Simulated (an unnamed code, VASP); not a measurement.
# Two plane-wave programs on MoSe2

File INCAR:

```
SYSTEM = MoSe2
ALGO = Normal ; EDIFF = 1E-6
ENCUT = 520 ; GGA = PE
ISIF = 2 ; ISMEAR = 0
LASPH = .TRUE. ; LCHARG = .TRUE.
LELF = .TRUE. ; LREAL = .FALSE.
LVHAR = .TRUE. ; LWAVE = .FALSE.
NELM = 100 ; PREC = Accurate
SIGMA = 0.012
```

Contents of KPOINTS:

```
k-points
0
G
  9 9 2
  0 0 0
```

The input POSCAR:

```
MoSe2
1.0
    3.2880000000      0.0000000000      0.0000000000
   -1.6440000000      2.8474915276      0.0000000000
    0.0000000000      0.0000000000     12.9000000000
Mo Se
2 4
Direct
    0.6666666667      0.3333333333      0.7500000000
    0.3333333333      0.6666666667      0.2500000000
    0.6666666667      0.3333333333      0.3750000000
    0.3333333333      0.6666666667      0.8750000000
    0.6666666667      0.3333333333      0.1250000000
    0.3333333333      0.6666666667      0.6250000000
```

input.yaml

```yaml
crystal:
  lattice:
    - [3.288, 0.0, 0.0]
    - [-1.644, 2.8474915276, 0.0]
    - [0.0, 0.0, 12.9]
  atoms:
    - { symbol: Mo, position: [0.6666666667, 0.3333333333, 0.75] }
    - { symbol: Mo, position: [0.3333333333, 0.6666666667, 0.25] }
    - { symbol: Se, position: [0.6666666667, 0.3333333333, 0.375] }
    - { symbol: Se, position: [0.3333333333, 0.6666666667, 0.875] }
    - { symbol: Se, position: [0.6666666667, 0.3333333333, 0.125] }
    - { symbol: Se, position: [0.3333333333, 0.6666666667, 0.625] }
hamiltonian:
  xc: pbe
  pseudopotentials: { kind: paw }
kpoints:
  mp_grid: { grid: [9, 9, 2] }
scf:
  occupations: { method: gaussian, width: 0.012 }
output:
  forces: true
  stress: true
  eigenvalues: true
  write_density: true
  write_potential: true
  elf: true
  volumetric_format: npy
```

Alike in both runs: task single point; functional PBE; k mesh 9 × 9 × 2; occupations gaussian, width 0.012 eV; no spin polarisation.

```csv
,VASP,unnamed code
version,VASP 6.6.1,unnamed code
potentials or method,"VASP PAW PBE potentials, release 64 (Mo_sv, Se)",unnamed-code PAW
plane-wave cutoff (eV),520,420
valence electrons in the cell,52,92
```

The unnamed code gave:

| Property | Result |
| --- | --- |
| gap on the k mesh at the Fermi level (eV) | 0.89 |
| least direct gap on the mesh (eV) | 1.38 |
| pressure (GPa) | 8.0 |
| largest component of the traceless stress (GPa) | 3.62 |
| rms of the force components (eV/Å) | 0.520 |

Which values does VASP return?

gap on the k mesh at the Fermi level (eV): 0.88; least direct gap on the mesh (eV): 1.38; pressure (GPa): 8.3; largest component of the traceless stress (GPa): 3.68; rms of the force components (eV/Å): 0.540.

Atom by atom the forces differ by 0.020 eV/Å (rms over components). The two sets of potentials don't hold the same shells in valence.

Caveats: the cell's inner coordinates are idealised or old, which leaves forces on the atoms; this functional lacks dispersion, which binds the layers, so the pressure and a relaxed spacing across them are unreliable; an odd mesh through Γ misses points on the zone boundary, where band edges often lie (VASP); odd divisions of the mesh miss points on the zone boundary, where band edges often lie, so the gap on the mesh can be too wide (unnamed code).

Run times:

- unnamed code: 11 s of wall time on 2 threads of an Intel Xeon at 2.5 GHz (Skylake/Cascade Lake), started by `dft run input.yaml --threads 2 --pin off --max-ram 5632MiB --backend cpu --events-out ev --progress --plain --runs-dir out`.

Each run was timed once on a shared host, so it is rough. A run may also have computed things that aren't shown. The unnamed code was a development build. These times show the scale of the cost.
